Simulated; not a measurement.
**BaSeO4: Ba-135 NMR of the central transition**

Cell: a computed structure from the Materials Project (it need not be an observed phase), taken as it stands.

Space group Pnma (No. 62); a = 9.0997, b = 5.6923, c = 7.4029 Å.

```csv
site,Wyckoff,site symmetry,x,y,z
Ba,4c,.m.,0.6823,0.2500,0.3423
Se,4c,.m.,0.5639,0.2500,0.8144
O9,8d,1,0.4188,0.5149,0.3166
O17,4c,.m.,0.8998,0.2500,0.5930
O21,4c,.m.,0.1996,0.2500,0.5376
```

One atom of each set is listed.

Level of theory: DFT, PBE, plane waves and PAW, scalar-relativistic, 420 eV cutoff, Γ-centred 3×4×4 k-points, Fermi–Dirac smearing 0.02 eV.

Ba-135 has I = 3/2 and Q = 153.0 mb (Pyykkö 2018); at 35.2 T its Larmor frequency is ν₀ = 149.9 MHz (from the bare nuclear moment; shielding lowers the observed one by a per cent or two). Only the quadrupole interaction is simulated: positions count from each site's isotropic chemical shift, and shift anisotropy, dipolar and J coupling are left out.

Simulated pattern of one Ba site (static powder, Gaussian broadening 50 kHz):

(offset (kHz), height): (-670.9, 0), (-644.3, 2), (-617.7, 13), (-591.1, 27), (-564.5, 34), (-537.9, 35), (-511.3, 36), (-484.7, 37), (-458.1, 38), (-431.5, 40), (-404.9, 41), (-378.3, 43), (-351.7, 44), (-325.1, 46), (-298.5, 48), (-271.9, 51), (-245.3, 53), (-218.7, 57), (-192.1, 61), (-165.5, 66), (-138.9, 73), (-112.3, 85), (-85.7, 98), (-59.1, 100), (-32.5, 92), (-5.9, 90), (20.7, 93), (47.3, 100), (73.9, 95), (100.5, 71), (127.1, 48), (153.7, 39), (180.3, 36), (206.9, 34), (233.5, 32), (260.1, 30), (286.7, 24), (313.3, 11), (339.9, 2), (366.5, 0)

**Question.** Which |C_Q| and η does the pattern imply?

**Answer.** The pattern spans 917 kHz before broadening and its centre of gravity is at -124 kHz, which fixes P_Q; the places of the horns and steps fix η. That gives P_Q = 27.2 MHz, |C_Q| = 24.8 MHz and η = 0.78. The sign of C_Q can't be read from the pattern.

The largest force is 0.5 eV/Å, so the atoms aren't at the calculated equilibrium and relaxing them would move these values. Without spin–orbit coupling (the program notes it for Ba) the gradients can shift by some per cent, and by up to a factor of two, as the program warns.

Hardware: 1 thread of INTEL XEON PLATINUM 8581C CPU @ 2.30GHz (Emerald Rapids) (x86_64; 8 cores open to the job, memory cap 3.0 GiB, no GPU), a shared host with a load of 0.2 a core. Wall time 46 s, CPU time 46 s, peak memory 1.1 GiB.
